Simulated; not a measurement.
The cell is COD entry 9008795, as deposited and not checked against the literature; nothing was relaxed. The listed cell was then made from it by scaling, straining or moving an atom.

TlI: DFT, PBE, all-electron LAPW, scalar-relativistic. What sets it apart from a plain run of this crystal: volume scaled by 1.03.

```yaml
crystal:
  lattice:
    - [4.2395670597, 0.0, 0.0]
    - [0.0, 4.2395670597, 0.0]
    - [0.0, 0.0, 4.2395670597]
  atoms:
    - { symbol: Tl, position: [0.0, 0.0, 0.0] }
    - { symbol: I, position: [0.5, 0.5, 0.5] }
kpoints:
  mp_grid: { grid: [6, 6, 6] }
scf:
  occupations: { method: fermi_dirac, width: 0.01 }
hamiltonian:
  xc: pbe
  pseudopotentials: { kind: all_electron, lapw: { basis_error: 0.001 } }
output:
  forces: true
  stress: true
  eigenvalues: true
```

Output (standing set-up lines are left out):

```
LAPW: plane waves up to 5.707 Å⁻¹, error target 1.0e-3 eV per atom; small_component_spin mean_spin; I in spheres of 1.756 Å, 25 of its electrons in bands, Dirac shells []; Tl in spheres of 1.916 Å, 35 of its electrons in bands, Dirac shells []
Crystal: 2 atoms, lattice volume = 76.202 Å³
Basis set: ecut = 124.08457599117496 eV, 251 PW (Γ), exchange–correlation at level 2
iter 1 solved again at ethr=5.88e-4 eV; its pass at ethr=1.00e-1 eV (dr2=3.53e-1 eV) is discarded
SCF iter   1: F=—  HF=-744419.531509 eV  |F-HF|=—  |Δ(HF+E_count)|=         —  Δρ=1.16e-2  dr2=3.53e-1  ethr=5.88e-4  ⟨swp⟩=2.7  Hψ=4396  notcnv=0
preconditioner: auto → Resta (q_TF=auto, 2.622 Å⁻¹)  ε∞=3.0  [insulator: Δε(μ)=2.157 eV  Ē_g=13.471 eV  σ=0.010 eV  W_gap=1.00  n_scr=26 (ndim 8)  ℏωp=19.0 eV  f_vac=0.124  D(μ)=0.00/eV (n_scr^D=0)  ε∞_Penn≈3.0]
SCF iter   2: F=—  HF=-744419.374775 eV  |F-HF|=—  |Δ(HF+E_count)|=   1.57e-1  Δρ=5.47e-3  dr2=8.26e-2  ethr=5.88e-4  ⟨swp⟩=2.1  Hψ=2147  notcnv=0
SCF iter   3: F=—  HF=-744419.363593 eV  |F-HF|=—  |Δ(HF+E_count)|=   1.12e-2  Δρ=2.95e-3  dr2=2.49e-2  ethr=1.38e-4  ⟨swp⟩=2.0  Hψ=2240  notcnv=0
iter 4 solved again at ethr=1.41e-6 eV; its pass at ethr=4.15e-5 eV (dr2=8.47e-4 eV) is discarded
SCF iter   4: F=—  HF=-744419.364747 eV  |F-HF|=—  |Δ(HF+E_count)|=   1.15e-3  Δρ=6.46e-4  dr2=8.47e-4  ethr=1.41e-6  ⟨swp⟩=2.0  Hψ=3731  notcnv=0
SCF iter   5: F=—  HF=-744419.364499 eV  |F-HF|=—  |Δ(HF+E_count)|=   2.48e-4  Δρ=1.93e-4  dr2=2.93e-5  ethr=1.41e-6  ⟨swp⟩=2.9  Hψ=2296  notcnv=0
SCF iter   6: F=—  HF=-744419.364457 eV  |F-HF|=—  |Δ(HF+E_count)|=   4.28e-5  Δρ=8.89e-5  dr2=7.23e-6  ethr=4.89e-8  ⟨swp⟩=3.0  Hψ=2215  notcnv=0
SCF iter   7: F=—  HF=-744419.364464 eV  |F-HF|=—  |Δ(HF+E_count)|=   7.09e-6  Δρ=3.54e-5  dr2=1.15e-6  ethr=1.20e-8  ⟨swp⟩=3.0  Hψ=2214  notcnv=0
SCF iter   8: F=—  HF=-744419.364466 eV  |F-HF|=—  |Δ(HF+E_count)|=   2.01e-6  Δρ=8.72e-6  dr2=9.40e-8  ethr=1.92e-9  ⟨swp⟩=3.0  Hψ=2223  notcnv=0
SCF iter   9: F=-744419.364466 eV  HF=-744419.364466 eV  |F-HF|=4.19e-9  |Δ(HF+E_count)|=   9.15e-8  Δρ=2.28e-6  dr2=6.69e-9  ethr=1.57e-10  ⟨swp⟩=3.0  Hψ=2222  notcnv=0
SCF 1 converged in 9 iterations: F = -744419.364466 eV  dr2 = 6.69e-9
SCF converged after 9 iterations
Free energy (F): -744419.364466 eV
Harris-Foulkes:  -744419.364466 eV  (|F-HF|=4.19e-9)
Internal energy: -744419.364466 eV  (E = F + TS)
E sigma→0 (E₀):  -744419.364466 eV
Fermi energy:    9.519079 eV
--- Per-component energies (eV) ---
  E_band       = -3329.030010
  E_kinetic    = 837490.565526
  E_xc         = -15296.923615
  E_electrostatic = -1566613.006377  (all electrons and nuclei)
  E_smearing   = -0.000000  (= −TS)
  E_closure    = 0.000000  (closes the sum)
  E_atoms      = -744414.380381  (free atoms, spherical and without spin; not in F)
  Σ components = -744419.364466   (vs F -744419.364466, Δ=0.00e0)
  Basis errors (estimates in eV, not in F): energy 3.1e-4 per atom: plane waves 2.8e-4 (1.4e-4 summed), levels above the bands 0.0e0, relativity 1.1e-8, radial functions 3.4e-5, core shells 1.0e-10; eigenvalues (radial functions only) 2.1e-4; not estimated: angular momenta, meshes, grids; target (lapw.basis_error) 1.0e-3; muffin-tin radii I 1.756 Å, Tl 1.916 Å
--- Forces (eV/Å), atoms counted from 1 ---
  atom   1  Tl    -0.00000000     0.00000000     0.00000000
  atom   2  I      0.00000000    -0.00000000    -0.00000000
  max |Σ_I F_I| component: 2.33e-30 eV/Å
--- Stress (GPa, compression-positive) ---
        0.592809       0.000000       0.000000
        0.000000       0.592809       0.000000
        0.000000       0.000000       0.592809
  P = ⅓ Tr σ = 0.5928 GPa (5.928 kbar)
--- Band table (eV; the first three rows and the last of 20) ---
  k-point 0: bands = ["-165.1881", "-116.8205", "-112.1793", "-112.1793", "-112.1793", "-100.1333", "-100.1333", "-100.1333", "-100.1323", "-100.1323", "-100.1323", "-100.1311", "-62.0609", "-62.0609", "-62.0609", "-34.9728", "-34.9728", "-34.9728", "-34.9726", "-34.9726", "-2.9844", "-1.6341", "-1.6341", "-1.5362", "-1.5362", "-1.5362", "4.1995", "7.7380", "7.7380", "7.7380", "14.4987", "14.4987", "15.0145", "15.0145", "15.0145", "18.4542"]
  k-point 1: bands = ["-165.1881", "-116.8205", "-112.1793", "-112.1793", "-112.1793", "-100.1333", "-100.1333", "-100.1333", "-100.1323", "-100.1323", "-100.1323", "-100.1311", "-62.0610", "-62.0609", "-62.0609", "-34.9729", "-34.9729", "-34.9728", "-34.9726", "-34.9724", "-2.9097", "-1.6327", "-1.6146", "-1.5449", "-1.5449", "-1.5355", "3.9522", "7.7934", "7.8638", "7.8638", "13.3453", "14.5871", "14.5871", "14.6594", "15.8239", "19.6845"]
  k-point 2: bands = ["-165.1881", "-116.8205", "-112.1793", "-112.1793", "-112.1793", "-100.1333", "-100.1333", "-100.1333", "-100.1323", "-100.1323", "-100.1323", "-100.1311", "-62.0610", "-62.0609", "-62.0609", "-34.9729", "-34.9729", "-34.9728", "-34.9726", "-34.9721", "-2.7482", "-1.6301", "-1.5763", "-1.5622", "-1.5622", "-1.5341", "3.4485", "8.1468", "8.1468", "8.1493", "11.5288", "13.7669", "13.7669", "15.0935", "18.1623", "18.2638"]
  k-point 19: bands = ["-165.1881", "-116.8205", "-112.1793", "-112.1793", "-112.1793", "-100.1333", "-100.1333", "-100.1333", "-100.1323", "-100.1323", "-100.1323", "-100.1311", "-62.0610", "-62.0610", "-62.0610", "-34.9731", "-34.9731", "-34.9731", "-34.9717", "-34.9717", "-2.2564", "-1.6120", "-1.6120", "-1.6120", "-1.5019", "-1.5019", "5.2137", "6.9769", "6.9769", "6.9769", "10.3725", "10.3725", "10.3725", "21.1617", "21.1617", "21.1617"]
```

Run time: the run behind this (2 atoms in its input) took 7.1 s of wall time on one thread (processor not recorded). The program was a development build.
